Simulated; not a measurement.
Cd2TeSe (P-4m2) from a database of computed structures, relaxed with r2SCAN in a plane-wave code. The symmetry is P-4m2 (No. 115, tetragonal); a = 4.496 Å, c = 6.324 Å in the conventional setting, 31.95 Å³ an atom. Cd has 2 Se at 2.68 Å and 2 Te at 2.81 Å; Te has 4 Cd at 2.81 Å; Se has 4 Cd at 2.68 Å.

The axes x, y and z are those of this cell:
```xyz
4
Lattice="4.4956 0.0000 0.0000 0.0000 4.4956 0.0000 0.0000 0.0000 6.3241" Properties=species:S:1:pos:R:3 pbc="T T T"
Cd    2.2478    0.0000    4.8558
Cd    0.0000    2.2478    1.4683
Te    0.0000    0.0000    3.1621
Se    2.2478    2.2478    0.0000
```

Unstrained: With PBE the gap is 0.458 eV and direct, at Γ. The r2SCAN gap is direct at Γ: 0.924 eV. The HSE06 gap is direct at Γ: 1.317 eV. Meshes: PBE 6×6×4, r2SCAN 6×6×4, HSE06 4×4×4. Strains are changes of length per length, and xy shears are angles. After each strain the atoms were relaxed again with r2SCAN within the symmetry that the strain leaves, so tilts or polar shifts that break it weren't tested; points keep the names that they have in the unstrained zone. (Simulation; spin polarisation is off.)

(1) Estimate what xy shear, engineering strain (angle) +0.95 % does to the gap.

Answers

(1) PBE: the gap goes from 0.458 to 0.444 eV (-0.014 eV); with r2SCAN the top three valence levels at Γ, grouped 2+1 from the top over 81 meV, become 1+1+1 over 95 meV. r2SCAN: the gap goes from 0.924 to 0.910 eV (-0.014 eV). HSE06: the gap goes from 1.317 to 1.302 eV (-0.015 eV). The r2SCAN energy rises by 0.1 meV an atom.

No spin-orbit coupling is included; it can move band edges with weight on the heavy atoms by tenths of an eV.

The meshes of the hybrids are coarse, so their gaps aren't converged to the digits shown.

The splittings at Γ are without spin-orbit coupling, which regroups them where it is of like size or larger.

Wall time of the runs with 4 atoms in the input: PBE single point (2 runs), 5.1 to 11 s each; r2SCAN single point (2 runs), 11 to 29 s each; HSE06 single point (2 runs), 2 to 3.1 min each. They ran on 4 threads of Arm Neoverse N1 or Intel Xeon Platinum 8259CL (Skylake/Cascade Lake). Launch command of the longest: `dft run input.yaml --threads 4 --pin off --max-ram 3686MiB --backend cpu --events-out ev --progress --plain --runs-dir out`. The times give a sense of scale, and aren't a controlled comparison. The hosts were shared, and the program was a development build.
